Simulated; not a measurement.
## VSe2: the effect of screening

The system is VSe2.

```
Se V
1.0
     3.35500    0.00000    0.00000
    -1.67750    2.90552    0.00000
     0.00000    0.00000    6.13400
Se V
2 1
Direct
  0.66667 0.33333 0.75000
  0.33333 0.66667 0.25000
  0.00000 0.00000 0.00000
```

Alike in all runs:

* Program: an electronic-structure code
* Task: single point
* Functional: HSE06 form with a typed share of exact exchange
* Potentials or basis: built-in PAW
* Cutoff: 420 eV (not typed: the program's choice for these potentials)
* k mesh: 5 × 5 × 3
* Occupations: fermi-dirac, width 0.05 eV
* Spin: collinear spin, ferromagnetic start
* Starting moments: [0.0, 0.0, 2.0] μB
* Screening (1/Å): 0.6
* Share of exact exchange: 0.25

One run gave: pressure 4.4 GPa; largest force 0.26 eV/Å. Which screening did it use?
A. 0.3
B. 0.2
C. 0.15
D. 0.6
E. 0.1

A.

```tsv
screening	pressure (GPa)	largest force (eV/Å)
0.1	4.1	0.25
0.15	4.2	0.25
0.2	4.3	0.25
0.3	4.4	0.26
0.4	4.4	0.27
0.6	4.4	0.29
```

Caveats: all runs use coarse meshes; the magnetic or orbital state may not be the lowest; the PAW data sets come from PBE, with cores solved anew for the run's functional, which leaves a small shift of forces and pressure; the thresholds are loose for stress.

Run times: 6 timed runs behind this (inputs of 3 atoms) took 32 to 46 s of wall time each (median 39 s), on 2 threads of Intel Xeon 6975P-C (Granite Rapids). Launch command: `dft run input.yaml --threads 2 --pin off --max-ram 5632MiB --backend cpu --events-out ev --progress --plain --runs-dir out`. The hosts were shared, and the program was a development build.
